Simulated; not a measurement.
**Bands of AgSbTe$_{2}$**

```yaml
crystal:
  lattice:
    - [2.14490, 1.23836, 7.00533]
    - [-2.14490, 1.23836, 7.00533]
    - [0.00000, -2.47672, 7.00533]
  atoms:
    - { symbol: Ag, position: [0.50000, 0.50000, 0.50000] }
    - { symbol: Sb, position: [0.00000, 0.00000, 0.00000] }
    - { symbol: Te, position: [0.24998, 0.24998, 0.24998] }
    - { symbol: Te, position: [0.75002, 0.75002, 0.75002] }
```

Atom numbers follow the list: Ag1, Sb2, Te3, Te4.

The cell is a measured one (Crystallography Open Database entry 4111784); the temperature and pressure of the measurement aren't taken into account, and nothing was relaxed. Its inner coordinates are ideal values, not refined ones.

Spin–orbit coupling is left out, though it moves levels of the heavy atoms by tenths of an eV or more.

These are results of DFT, PBE, all-electron LAPW, scalar-relativistic, not measurements.

Numerical set-up: a Γ-centred 11×11×11 k mesh, Fermi–Dirac smearing of 0.03 eV, basis error target 0.5 meV/atom, no spin polarisation.

Points in fractions of the reciprocal vectors of this cell: Γ (0, 0, 0), T (0.5, 0.5, 0.5), H2 (0.813, 0.187, 0.5), H0 (0.5, -0.187, 0.187), L (0.5, 0, 0), S0 (0.344, -0.344, 0), S2 (0.656, 0, 0.344), F (0.5, 0, 0.5). The path joins them by straight lines in the order Γ–T–H2–H0–L–Γ–S0–S2–F; legs that retrace an earlier one aren't tabulated. Energies are in eV from the Fermi level.

Metal or insulator at this level of theory?

No gap opens: metallic or semimetallic.

Tabulate bands 43 to 48, counted from the lowest band of the run, along the path.


| k (1/Å) | point | band 43 | band 44 | band 45 | band 46 | band 47 | band 48 |
| --- | --- | --- | --- | --- | --- | --- | --- |
| 0.00 | Γ | -1.77 | -0.73 | -0.73 | 0.70 | 1.01 | 1.01 |
| 0.11 |  | -1.46 | -0.81 | -0.81 | 0.64 | 1.10 | 1.10 |
| 0.22 |  | -1.03 | -1.00 | -1.00 | 0.50 | 1.32 | 1.32 |
| 0.34 |  | -1.20 | -1.20 | -0.69 | 0.34 | 1.52 | 1.52 |
| 0.45 | T | -1.30 | -1.30 | -0.54 | 0.26 | 1.61 | 1.61 |
| 0.68 |  | -1.49 | -1.18 | 0.01 | 1.26 | 1.45 | 1.48 |
| 0.91 |  | -2.01 | -1.64 | -0.82 | 0.35 | 2.38 | 2.88 |
| 1.14 |  | -2.26 | -2.19 | -1.19 | -0.32 | 3.00 | 3.50 |
| 1.36 | H2 | -2.30 | -2.13 | -0.67 | 0.36 | 2.71 | 3.12 |
| 1.44 |  | -2.44 | -2.05 | -0.70 | 0.72 | 2.26 | 3.25 |
| 1.52 |  | -2.54 | -1.99 | -0.76 | 1.10 | 1.83 | 3.34 |
| 1.60 |  | -2.44 | -2.05 | -0.70 | 0.72 | 2.26 | 3.25 |
| 1.68 | H0 | -2.30 | -2.13 | -0.67 | 0.36 | 2.71 | 3.12 |
| 1.82 |  | -2.43 | -2.39 | -0.03 | 1.25 | 1.96 | 2.47 |
| 1.96 |  | -2.73 | -2.44 | -0.10 | 1.46 | 1.84 | 2.26 |
| 2.09 |  | -2.90 | -2.33 | -1.02 | 0.37 | 2.52 | 3.16 |
| 2.23 | L | -2.73 | -2.00 | -1.70 | -0.26 | 2.98 | 3.54 |
| 2.44 |  | -1.93 | -1.83 | -1.31 | 0.12 | 2.82 | 3.01 |
| 2.66 |  | -1.72 | -1.44 | -0.55 | 1.07 | 1.95 | 2.27 |
| 2.87 |  | -1.69 | -0.99 | -0.56 | 0.51 | 1.47 | 1.74 |
| 3.09 | Γ | -1.77 | -0.73 | -0.73 | 0.70 | 1.01 | 1.01 |
| 3.34 |  | -1.52 | -1.28 | -0.48 | 0.86 | 1.06 | 2.17 |
| 3.59 |  | -2.73 | -0.59 | 0.15 | 1.45 | 1.61 | 1.97 |
| 3.84 |  | -3.37 | -0.86 | 0.05 | 1.48 | 1.83 | 2.18 |
| 4.10 | S0 | -2.54 | -1.99 | -0.76 | 1.10 | 1.83 | 3.34 |
| 4.17 |  | -2.48 | -2.06 | -0.60 | 0.85 | 2.14 | 3.18 |
| 4.25 |  | -2.33 | -2.23 | -0.45 | 0.63 | 2.46 | 2.96 |
| 4.32 |  | -2.48 | -2.06 | -0.60 | 0.85 | 2.14 | 3.18 |
| 4.40 | S2 | -2.54 | -1.99 | -0.76 | 1.10 | 1.83 | 3.34 |
| 4.51 |  | -2.33 | -1.86 | -1.28 | 1.04 | 1.71 | 3.34 |
| 4.63 |  | -1.95 | -1.86 | -1.15 | 1.08 | 1.57 | 2.62 |
| 4.74 |  | -2.59 | -1.11 | -0.68 | 1.29 | 1.41 | 1.76 |
| 4.86 | F | -2.99 | -0.66 | -0.52 | 1.08 | 1.47 | 1.54 |

Run time: the run behind this (4 atoms in its input) needed 3 min (wall time) on one thread (processor not recorded). The program was a development build.
